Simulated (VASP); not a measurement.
# W7S16 (a cell with a defect) in VASP: further runs

One crystal, W7S16 (a cell with a defect), is run at these levels: PBEsol, LDA; tasks: relaxation of the atoms, single point.

Everything below comes from runs of VASP 6.6.1. Logs are shortened: lines on timing, memory, paths and dates and some standing lists are left out, and cuts for length are marked.

## 1. The crystal as given

The cell holds a defect, 23 atoms: a = 6.306 Å, b = 6.306 Å, c = 12.323 Å, α = 90.00°, β = 90.00°, γ = 120.00°.

## 2. Relaxation of the atoms, PBEsol, collinear spin, ferromagnetic start (atoms moved at random, drawn with an rms of 0.05 Å)

Contents of INCAR:

```
SYSTEM = W7S16
ALGO = Normal
EDIFF = 1E-5
EDIFFG = -0.03
ENCUT = 350
GGA = PS
IBRION = 2
ISIF = 2
ISMEAR = 0
ISPIN = 2
ISYM = 0
KPAR = 4
LASPH = .TRUE.
LCHARG = .FALSE.
LMAXMIX = 4
LORBIT = 11
LREAL = Auto
LWAVE = .FALSE.
MAGMOM = 0 0 0 0 0 0 0 0 0 0 0 0.17 0.17 0.17 0 0 0 0 0 0.17 0.17 0.17 0
NELECT = 195.0
NELM = 120
NSW = 60
NUPDOWN = 1
PREC = Accurate
SIGMA = 0.03
```

Contents of KPOINTS:

```
k-points
0
G
  3 3 2
  0 0 0
```

Contents of POSCAR:

```
W7S16
1.0
    6.3064000000      0.0000000000      0.0000000000
   -3.1532000000      5.4615026064      0.0000000000
    0.0000000000      0.0000000000     12.3230000000
W S
7 16
Direct
    0.1639060000      0.8341390000      0.2478620000
    0.6671180000      0.3366510000      0.2550900000
    0.6791230000      0.8409100000      0.2521580000
    0.3322270000      0.1730680000      0.7526890000
    0.3440440000      0.6715840000      0.7503550000
    0.8274730000      0.1614240000      0.7511790000
    0.8381270000      0.6688860000      0.7451860000
    0.1690850000      0.3350220000      0.6223690000
    0.1604540000      0.8283650000      0.6219770000
    0.6600950000      0.3299980000      0.6236590000
    0.6708180000      0.8304150000      0.6264720000
    0.3390310000      0.1809840000      0.1223740000
    0.3354400000      0.6717210000      0.1223400000
    0.8303090000      0.1758130000      0.1219610000
    0.8305380000      0.6616940000      0.1244900000
    0.1658830000      0.3262580000      0.8789130000
    0.1661520000      0.8291450000      0.8742320000
    0.6675090000      0.3419460000      0.8779830000
    0.6702850000      0.8390180000      0.8780490000
    0.3270430000      0.1568760000      0.3773050000
    0.3276800000      0.6626330000      0.3714410000
    0.8291730000      0.1723270000      0.3793730000
    0.8295990000      0.6672130000      0.3771360000
```

Potentials or basis: VASP PAW PBE potentials, release 64 (W_sv, S).

Launch:

```
cat potpaw_PBE.64/W_sv/POTCAR potpaw_PBE.64/S/POTCAR > POTCAR
mpirun -np 4 vasp_std > vasp.out
```

OUTCAR:

```text
SYSTEM = W7S16
   EDIFF = 1E-5
   EDIFFG = -0.03
   ENCUT = 350
   GGA = PS
   IBRION = 2
   ISIF = 2
   ISMEAR = 0
   ISPIN = 2
   ISYM = 0
   LASPH = .TRUE.
   LORBIT = 11
   LREAL = Auto
   NELECT = 195.0
   NELM = 120
   NSW = 60
   NUPDOWN = 1
   PREC = Accurate

 ion  position               nearest neighbor table
   1  0.164  0.834  0.248-  15 2.37  20 2.38  21 2.38  13 2.39  23 2.42  12 2.45   3 3.08   2 3.14
                             2 3.17   3 3.23
   2  0.667  0.337  0.255-  23 2.35  22 2.35  20 2.39  15 2.40  14 2.41  12 2.43   1 3.14   3 3.14
                             3 3.17   1 3.17
   3  0.679  0.841  0.252-  23 2.35  15 2.40  22 2.40  21 2.42  14 2.44  13 2.47   1 3.08   2 3.14
                             2 3.17   1 3.23
   4  0.332  0.173  0.753-  16 2.34   8 2.39  10 2.40  18 2.40  17 2.40   9 2.48   5 3.11   6 3.15
                             7 3.15   7 3.16   6 3.16   5 3.20
   5  0.344  0.672  0.750-  11 2.35  19 2.38  17 2.39   8 2.42   9 2.44  16 2.46   6 3.07   4 3.11
                             7 3.13   7 3.18   4 3.20   6 3.24
   6  0.827  0.161  0.751-  19 2.35  11 2.37  10 2.42  16 2.43  18 2.43   8 2.45   5 3.07   7 3.14
                             4 3.15   4 3.16   7 3.17   5 3.24
   7  0.838  0.669  0.745-  11 2.32   9 2.32  10 2.38  17 2.40  18 2.42  19 2.47   5 3.13   6 3.14
                             4 3.15   4 3.16   6 3.17   5 3.18
   8  0.169  0.335  0.622-   4 2.39   5 2.42   6 2.45
   9  0.160  0.828  0.622-   7 2.32   5 2.44   4 2.48
  10  0.660  0.330  0.624-   7 2.38   4 2.40   6 2.42
  11  0.671  0.830  0.626-   7 2.32   5 2.35   6 2.37
  12  0.339  0.181  0.122-   2 2.43   1 2.45
  13  0.335  0.672  0.122-   1 2.39   3 2.47
  14  0.830  0.176  0.122-   2 2.41   3 2.44
  15  0.831  0.662  0.124-   1 2.37   2 2.40   3 2.40
  16  0.166  0.326  0.879-   4 2.34   6 2.43   5 2.46
  17  0.166  0.829  0.874-   5 2.39   7 2.40   4 2.40
  18  0.668  0.342  0.878-   4 2.40   7 2.42   6 2.43
  19  0.670  0.839  0.878-   6 2.35   5 2.38   7 2.47
  20  0.327  0.157  0.377-   1 2.38   2 2.39
  21  0.328  0.663  0.371-   1 2.38   3 2.42
  22  0.829  0.172  0.379-   2 2.35   3 2.40
  23  0.830  0.667  0.377-   3 2.35   2 2.35   1 2.42

IMPORTANT INFORMATION: All symmetrisations will be switched off!
NOSYMM: (Re-)initialisation of all symmetry stuff for point group C_1.

----------------------------------------------------------------------------------------

                                     Primitive cell

  volume of cell :     424.4339

  direct lattice vectors                    reciprocal lattice vectors
     6.306400000  0.000000000  0.000000000     0.158569073  0.091549897  0.000000000
    -3.153200000  5.461502606  0.000000000     0.000000000  0.183099794  0.000000000
     0.000000000  0.000000000 12.323000000     0.000000000  0.000000000  0.081149071

  length of vectors
     6.306400000  6.306400000 12.323000000     0.183099794  0.183099794  0.081149071

  position of ions in fractional coordinates (direct lattice)
     0.163906000  0.834139000  0.247862000
     0.667118000  0.336651000  0.255090000
     0.679123000  0.840910000  0.252158000
     0.332227000  0.173068000  0.752689000
     0.344044000  0.671584000  0.750355000
     0.827473000  0.161424000  0.751179000
[... 15 lines left out ...]
     0.829173000  0.172327000  0.379373000
     0.829599000  0.667213000  0.377136000

  ion indices of the primitive-cell ions
   primitive index   ion index
                 1           1
                 2           2
                 3           3
                 4           4
                 5           5
                 6           6
[... 15 lines left out ...]
                22          22
                23          23

----------------------------------------------------------------------------------------

 KPOINTS: k-points

Automatic generation of k-mesh.
 Grid dimensions read from file:
 generate k-points for:    3    3    2

 Generating k-lattice:

[... 50 lines left out ...]
  --------------------------------------------------------------------------------------
  -------------------------------------------------------------------------------------
  Total        9.8697464      9.0407184     10.0972939     -0.0402206     -0.4689836      0.9446728
  in kB       37.2568789     34.1274167     38.1158381     -0.1518268     -1.7703461      3.5660045
  external PRESSURE =      36.5000446 kB  Pullay stress =       0.0000000 kB
[... 152 lines left out ...]
  FREE ENERGIE OF THE ION-ELECTRON SYSTEM (eV)
  ---------------------------------------------------
  free  energy   TOTEN  =      -174.9597394463 eV

  energy  without entropy=     -174.9528314229  energy(sigma->0) =     -174.95628543

[... ionic steps 4 to 40 ...]

--------------------------------------- Ionic step       41  -------------------------------------------

 number of electron     194.9999994 magnetization       1.0000000

------------------------ aborting loop because EDIFF is reached ----------------------------------------
[... 109 lines left out ...]
--------------------------------------- Ionic step       43  -------------------------------------------

 number of electron     194.9999994 magnetization       1.0000000

 Free energy of the ion-electron system (eV)
  ---------------------------------------------------
  ext. energy  EPLUGINS =         0.00000000
  ---------------------------------------------------
  free energy    TOTEN  =      -175.23251738 eV

  energy without entropy =     -175.23164025  energy(sigma->0) =     -175.23207881

 E-fermi :   6.9639     XC(G=0): -10.8830

 val. band max:        7.1940606017   @ k =   0.3333  -0.0000   0.5000
 cond. band min:       7.1207057328   @ k =   0.3333   0.3333   0.0000
 fundamental gap:     -0.0733548689
 Fermi energy:         7.2229728854

 spin component 1

 k-point     1 :       0.0000    0.0000    0.0000
  band No.  band energies     occupation
      1     -68.1944      1.00000
      2     -68.1777      1.00000
      3     -68.1774      1.00000
      4     -68.1605      1.00000
      5     -67.5874      1.00000
      6     -67.5750      1.00000
[... 1109 lines left out ...]
    108       8.6245      0.00000
    109       8.6809      0.00000
 Fermi energy:         6.9638993139

 spin component 2

 k-point     1 :       0.0000    0.0000    0.0000
  band No.  band energies     occupation
      1     -68.1934      1.00000
      2     -68.1767      1.00000
      3     -68.1764      1.00000
      4     -68.1590      1.00000
      5     -67.5334      1.00000
      6     -67.5216      1.00000
[... 1109 lines left out ...]
    108       8.6333      0.00000
    109       8.6987      0.00000
 [bands above 109 left out]

------------------------ aborting loop because EDIFF is reached ----------------------------------------

  FORCE on cell =-STRESS in cart. coord.  units (eV):
  Direction    XX          YY          ZZ          XY          YZ          ZX
  --------------------------------------------------------------------------------------
  -------------------------------------------------------------------------------------
  Total       10.7983332     11.0756429     12.0200107     -0.0860383     -0.3882920      0.2711151
  in kB       40.7621608     41.8089652     45.3738186     -0.3247823     -1.4657468      1.0234207
  external PRESSURE =      42.6483149 kB  Pullay stress =       0.0000000 kB
[... 38 lines left out ...]
  FREE ENERGIE OF THE ION-ELECTRON SYSTEM (eV)
  ---------------------------------------------------
  free  energy   TOTEN  =      -175.2325173788 eV

  energy  without entropy=     -175.2316402486  energy(sigma->0) =     -175.23207881

 reached required accuracy - stopping structural energy minimisation

 total charge

# of ion       s       p       d       tot
------------------------------------------
    1        2.343   6.343   3.387  12.072
    2        2.347   6.350   3.400  12.097
    3        2.347   6.350   3.397  12.094
    4        2.326   6.338   3.436  12.099
    5        2.326   6.338   3.436  12.100
    6        2.326   6.338   3.436  12.100
[... 15 lines left out ...]
   22        1.364   2.314   0.000   3.678
   23        1.352   2.352   0.000   3.704
--------------------------------------------------
tot         38.081  81.788  23.928 143.797

 magnetization (x)

# of ion       s       p       d       tot
------------------------------------------
    1        0.002   0.002   0.132   0.136
    2        0.002   0.007   0.109   0.117
    3        0.002   0.007   0.107   0.116
    4        0.000   0.000   0.002   0.002
    5        0.000   0.000   0.003   0.003
    6        0.000   0.000   0.001   0.001
[... 15 lines left out ...]
   22        0.001   0.025   0.000   0.027
   23        0.000   0.010   0.000   0.010
--------------------------------------------------
tot          0.021   0.301   0.357   0.679
```

Wall time 1.9 h (4 MPI ranks of Intel Xeon Platinum 8488C (Sapphire Rapids), shared host); peak memory 0.7 GiB.

What came out:

```yaml
Free_energy: -175.2325 eV
Energy_gained_by_relaxing: 32.0 meV/atom
Ionic_steps: 43
Largest_force_after_relaxing: 0.026 eV/Å
Net_moment: 1.00 μB per cell
Site_moments: W +0.14, +0.12, +0.00; S +0.00, +0.05, +0.07, +0.03, +0.01, +0.06 μB
Valence_electrons_inside_the_program's_atomic_spheres: W 12.07, 12.10, 12.09; S 3.71, 3.70, 3.69, 3.68
```

Forces in eV/Å, atoms in the order of the input:
```
W   -0.015  0.001 -0.005
W   -0.005  0.006 -0.009
W   -0.014  0.009  0.006
W   -0.006  0.007 -0.007
W    0.002 -0.002 -0.005
W   -0.001  0.003 -0.005
W    0.003 -0.002 -0.001
S   -0.002 -0.004  0.001
S   -0.004 -0.005  0.010
S   -0.004 -0.005 -0.002
S    0.007 -0.002 -0.005
S    0.011  0.015  0.003
S   -0.007 -0.009  0.017
S   -0.007 -0.013 -0.012
S    0.007  0.000  0.004
S    0.003 -0.002  0.004
S    0.000 -0.002  0.002
S   -0.005  0.013  0.005
S    0.003  0.002  0.004
S    0.008 -0.011 -0.006
S    0.003  0.003  0.014
S    0.023  0.007 -0.009
S    0.001 -0.010 -0.005
```

Step by step:
```csv
step,energy change (eV),largest force (eV/Å),pressure (GPa)
1,0.0000,2.1050,3.65
3,-0.4643,0.6874,3.42
5,-0.5559,0.4989,3.92
7,-0.5870,0.2597,4.05
9,-0.5995,0.1433,3.93
11,-0.6057,0.1338,3.81
13,-0.6116,0.1399,3.91
15,-0.6190,0.1956,4.00
17,-0.6252,0.2890,4.14
19,-0.6318,0.4186,4.21
21,-0.6436,0.3562,4.15
23,-0.6512,0.5976,3.86
25,-0.6741,0.3021,3.97
27,-0.7004,0.3407,3.86
29,-0.7168,0.1678,4.03
31,-0.7292,0.1270,4.33
33,-0.7320,0.0895,4.30
35,-0.7345,0.0511,4.22
37,-0.7356,0.0392,4.24
39,-0.7363,0.0431,4.30
41,-0.7367,0.0396,4.29
43,-0.7371,0.0259,4.26
```

Final structure:
```xyz
23
Lattice="6.3064 0.0000 0.0000 -3.1532 5.4615 0.0000 0.0000 0.0000 12.3230" Properties=species:S:1:pos:R:3 pbc="T T T"
W    -1.5082    4.6010    3.0818
W     3.1120    1.7823    3.0645
W     1.5104    4.5568    3.1029
W     1.5742    0.9139    9.2421
W    -0.0038    3.6459    9.2489
W     4.7283    0.9149    9.2449
W     3.1515    3.6461    9.2451
S    -0.0025    1.8270    7.6770
S    -1.5768    4.5529    7.6748
S     3.1535    1.8266    7.6784
S     1.5709    4.5542    7.6751
S     1.3368    1.0732    1.7324
S    -0.0034    3.9252    1.3596
S     4.6792    1.0009    1.5806
S     3.1605    3.6883    1.5671
S    -0.0015    1.8240   10.8133
S    -1.5816    4.5596   10.8149
S     3.1493    1.8223   10.8157
S     1.5761    4.5572   10.8122
S     1.7856    0.7853    4.7925
S     0.0061    3.3541    4.4145
S     4.7280    0.8232    4.6158
S     3.1872    3.6434    4.5980
```

Caveat: the k mesh is coarse (spacing up to 0.38 Å⁻¹), so the values aren't converged; the cell is charged against a uniform background, so pressure and absolute levels hang on convention; the PAW data sets were made with another functional, which shifts forces and pressure a little; the total moment is fixed, so each spin has its own Fermi level. The run has no spin-orbit coupling, so splittings on W are missing.

(Continued in part 2 of 2.)
